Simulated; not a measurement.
**Trial inputs on CsCl**

The reference input for the program (plane-wave DFT with PAW):

```yaml
crystal:
  lattice:
    - [0.0, 3.5065508129, 3.5065508129]
    - [3.5065508129, 0.0, 3.5065508129]
    - [3.5065508129, 3.5065508129, 0.0]
  atoms:
    - { symbol: Cs, position: [0.0, 0.0, 0.0] }
    - { symbol: Cl, position: [0.5, 0.5, 0.5] }
basis:
  ecutwfc: 420
kpoints:
  mp_grid: { grid: [4, 4, 4] }
hamiltonian:
  xc: pbe
scf:
  occupations: { method: gaussian, width: 0.1 }
output:
  forces: true
  stress: true
  eigenvalues: true
```

Command:

```bash
dft run input.yaml --threads 1 --pin off --max-ram 1331MiB --backend cpu --events-out ev --progress --plain --runs-dir out
```

The run converges in 6 SCF iterations on 8 irreducible k-points: pressure 0.36 GPa, gap on the sampled k-points 4.92 eV.

Settings here are deliberately varied, not converged. Each trial's input is given as a difference from the reference's; energies are extrapolated to zero smearing where there is one, and pressure is positive in compression.

**Question.** Trial 1:

```diff
 crystal:
   lattice:
-    - [0.0, 3.5065508129, 3.5065508129]
-    - [3.5065508129, 0.0, 3.5065508129]
-    - [3.5065508129, 3.5065508129, 0.0]
+    - [0.0, 3.3397814695, 3.3397814695]
+    - [3.3397814695, 0.0, 3.3397814695]
+    - [3.3397814695, 3.3397814695, 0.0]
 kpoints:
-  mp_grid: { grid: [4, 4, 4] }
+  mp_grid: { grid: [2, 2, 2] }
 hamiltonian:
-  xc: pbe
+  xc: lda
 scf:
+  n_extra_bands: 8
+  max_iter: 3
+  convergence: { accept_max_iter: true }
+magnetization:
+  spin_polarized: true
```

What happens?

**Answer.** It warns that the printed bands weren't solved further after the SCF; that no starting moments were given. The run stops unconverged after 3 SCF iterations (the limit was accepted, so it prints numbers of an unconverged density).

Next try, with these keys changed back:

```diff
 scf:
-  max_iter: 3
-  convergence: { accept_max_iter: true }
+  max_iter: 71
```

The run converges in 7 SCF iterations on 3 irreducible k-points: pressure 0.70 GPa, gap on the sampled k-points 4.75 eV, cell moment 0.00 μB. It warns that no starting moments were given.

**Question.** Trial 2:

```diff
 kpoints:
-  mp_grid: { grid: [4, 4, 4] }
+  mp_grid: { kspacing: 1.0 }
 hamiltonian:
-  xc: pbe
+  xc: lda
 scf:
+  mixing:
+    algorithm: anderson
+    ndim: 4
+    preconditioner: kerker
+    globalisation: backtrack
+  initial_density: { chi_scale: 0, normalization: atom }
+  self_checks: high
+  smearing: 0.1
+  max_iter: 74
```

What does the program give?

**Answer.** The program refuses the input:

```text
Error: YAML parse error: error: line 24 column 3: unknown field `smearing`, expected one of max_iter, algorithm, n_extra_bands, self_checks, convergence, lower_state_search, omitted_lower_state_checks, lower_solution_reach, mixing, occupations, eigensolver, initial_density, exx
```

Next try, without the unknown key:

```diff
 scf:
-  smearing: 0.1
```

The run converges in 10 SCF iterations on 3 irreducible k-points: pressure -1.60 GPa, gap on the sampled k-points 4.46 eV.

**Question.** Trial 3:

```diff
 kpoints:
-  mp_grid: { grid: [4, 4, 4] }
+  mp_grid: { grid: [2, 2, 2] }
 hamiltonian:
+  dispersion: true
 scf:
+  lower_state_search: "off"
+  max_iter: 51
```

How does this run end?

**Answer.** The program refuses the input:

```text
Error: YAML parse error: error: line 15 column 15: hamiltonian.dispersion: expected `none`, `rvv10`, `d3bj`, `d3bjatm`, `d4` or a map `{method: …, s8: …, a1: …, a2_bohr: …}` (numbers without units, a2 in bohr) or `{method: …, functional: …}`, got a boolean
```

Next try, with these keys changed back:

```diff
 hamiltonian:
-  dispersion: true
```

The run converges in 6 SCF iterations on 3 irreducible k-points: energy 9.75 meV per atom above the reference, pressure 0.45 GPa, gap on the sampled k-points 4.90 eV.

**Question.** Trial 4:

```diff
 hamiltonian:
-  xc: pbe
+  xc: revpbe
+  hubbard: { sites: [{ species: Cl, l: p, u_eff: 5.0 }] }
 scf:
-  occupations: { method: gaussian, width: 0.1 }
+  occupations: { method: cold, width: 0.26 }
```

What does the program give?

**Answer.** The run converges in 7 SCF iterations on 8 irreducible k-points: pressure 1.42 GPa, gap on the sampled k-points 7.20 eV. Under a U the state reached may not be the lowest.

**Question.** Trial 5:

```diff
 hamiltonian:
-  xc: pbe
+  xc: pw91
 scf:
+  max_iter: 20
```

What does the program give?

**Answer.** The program refuses the input:

```text
Error: YAML parse error: error: line 14 column 7: hamiltonian.xc: unknown variant `pw91`, expected one of `lda`, `lda-pw`, `pw92`, `pbe`, `pbesol`, `rpbe`, `revpbe`, `blyp`, `pbe0`, `revpbe0`, `b3lyp`, `b3lyp5`, `hse06`, `wpbeh`, `hiss`, `lc_wpbe`, `cam_b3lyp`, `hf`, `r2scan` …
```

Next try, with these keys changed back:

```diff
 hamiltonian:
-  xc: pw91
+  xc: pbe
```

The run converges in 6 SCF iterations on 8 irreducible k-points: the reference's energy to 0.01 meV per atom, pressure 0.36 GPa, gap on the sampled k-points 4.92 eV.

**Question.** Trial 6:

```diff
 basis:
-  ecutwfc: 420
+  ecutwfc: 60
 scf:
+  max_iter: 58
```

What happens?

**Answer.** The run converges in 8 SCF iterations on 8 irreducible k-points: energy 19.74 eV per atom above the reference, pressure 4.83 GPa (unreliable at so low a cutoff), gap on the sampled k-points 4.15 eV. It warns that the cutoff lies under the recommended one, 420 eV for these potentials.

**Question.** Trial 7:

```diff
 crystal:
   atoms:
-    - { symbol: Cs, position: [0.0, 0.0, 0.0] }
+    - { symbol: Cs, position: [0.0, 0.0, 0.0], spin: 5.0 }
 kpoints:
-  mp_grid: { grid: [4, 4, 4] }
+  mp_grid: { grid: [2, 2, 2] }
 hamiltonian:
+  hubbard: { sites: [{ species: Cl, l: p, u_eff: 6.1 }] }
 scf:
-  occupations: { method: gaussian, width: 0.1 }
+  occupations: { method: gaussian, width: 0.023 }
+  lower_state_search: "off"
+  max_iter: 80
+  convergence: { dr2_threshold: "1e-10 eV" }
 output:
+  populations: true
+magnetization:
+  spin_polarized: true
+  magnetic_field: 100
```

How does this run end?

**Answer.** The run converges in 14 SCF iterations on 3 irreducible k-points: pressure 0.54 GPa, gap on the sampled k-points 7.26 eV, cell moment 0.00 μB (in the typed magnetic field). It warns that the starting moments were lost.

**Question.** Trial 8:

```diff
 basis:
-  ecutwfc: 420
+  ecutwfc: "32 Ry"
 scf:
-  occupations: { method: gaussian, width: 0.1 }
+  occupations: { method: tetrahedron_uncorrected }
```

How does this run end?

**Answer.** The run converges in 6 SCF iterations on 8 irreducible k-points: energy 0.01 meV per atom below the reference, pressure 0.36 GPa, gap on the sampled k-points 4.91 eV. It warns that the printed bands weren't solved further after the SCF.

**Question.** Trial 9:

```diff
-basis:
-  ecutwfc: 420
+basis: {}
 kpoints:
-  mp_grid: { grid: [4, 4, 4] }
+  mp_grid: { kspacing: 0.64 }
+  band_path: { path: [[0, 0, 0], [0.5, 0, 0], [0.5, 0.5, 0.5]], npoints: 8 }
 hamiltonian:
+  hubbard:
+    sites: [{ species: Cl, l: p, u_eff: 2.2 }]
+    projectors: ortho-atomic
+  pseudopotentials: { kind: nc }
+magnetization:
+  spin_polarized: true
```

How does this run end?

**Answer.** The run converges in 9 SCF iterations on 4 irreducible k-points: at 789 eV, the cutoff that these potentials take when none is typed, pressure 0.32 GPa, gap on the sampled k-points 5.81 eV, cell moment 0.00 μB. It warns that no starting moments were given.

**Question.** Trial 10:

```diff
-basis:
-  ecutwfc: 420
+basis: {}
 hamiltonian:
-  xc: pbe
+  xc: pbesol
```

How does this run end?

**Answer.** The run converges in 6 SCF iterations on 8 irreducible k-points: pressure -0.64 GPa, gap on the sampled k-points 4.78 eV.

Time and hardware: 12 of the runs behind this (inputs of 2 atoms; 1 unconverged or failed) lasted 1.1 to 6 s of wall time each (median 2.3 s), on one thread (processor not recorded). For example: LDA single point (2 runs), 1.6 to 2.1 s each; PBE single point (5 runs), 1.1 to 2.8 s each; PBEsol single point, 2.5 s; revPBE+U single point, 4.5 s; PBE+U single point (2 runs), 5.4 to 6 s each. This isn't a like-for-like benchmark. The program was a development build.
